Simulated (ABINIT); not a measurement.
The system is NbAl3.

```
CELL_PARAMETERS angstrom
-1.91698 1.91698 4.29245
1.91698 -1.91698 4.29245
1.91698 1.91698 -4.29245
ATOMIC_POSITIONS crystal
Nb 0.00000 0.00000 0.00000
Al 0.25000 0.75000 0.50000
Al 0.75000 0.25000 0.50000
Al 0.50000 0.50000 0.00000
```

The cell comes from a database or a generator and needn't be the stable form of this composition.

```yaml
Program: ABINIT 10.8.3 (patched build)
Task: relaxation of cell and atoms
Functional: PBE
Dispersion: D3(BJ)
Potentials_or_basis: JTH PAW PBE v2.0
Cutoff: 435 eV
k_mesh: 6 × 6 × 6
Occupations: fermi-dirac, width 0.05 eV
Spin: no spin polarisation
```

At the start: pressure -2.9 GPa; volume 15.77 Å³/atom.

**Question.** Where does the relaxation end?

**Answer.** Over 3 steps the energy falls by 3.3 meV/atom and the volume is 15.42 Å³/atom (-2.2 %); space group I4/mmm (No. 139, to 0.05 Å).

Step by step:
| step | energy change (eV) | largest force (eV/Å) | pressure (GPa) | volume (Å³) |
| --- | --- | --- | --- | --- |
| 1 | 0.0000 | 0.0000 | -2.90 | 63.10 |
| 2 | -0.0037 | 0.0000 | -2.52 | 62.90 |
| 3 | -0.0133 | 0.0000 | 0.05 | 61.68 |

Final structure:
```
Nb Al
1.0
    -1.90271    1.90271    4.25962
     1.90271   -1.90271    4.25962
     1.90271    1.90271   -4.25962
Nb Al
1 3
Cartesian
  0.0000 0.0000 0.0000
  1.9027 0.0000 2.1298
  0.0000 1.9027 2.1298
  0.0000 0.0000 4.2596
```

Caveat: the k mesh is coarse (spacing up to 0.39 Å⁻¹), so the values aren't converged; the log and the count of SCF iterations are those of the last ABINIT call alone; pairwise dispersion overbinds metals, which lowers pressure and volume.

Time and hardware: a run of the PBE+D3(BJ) cell relaxation behind this (4 atoms in its input) took 82 s of wall time on one thread of Intel Xeon Platinum 8375C (Ice Lake). The host was shared, so the time is rough.
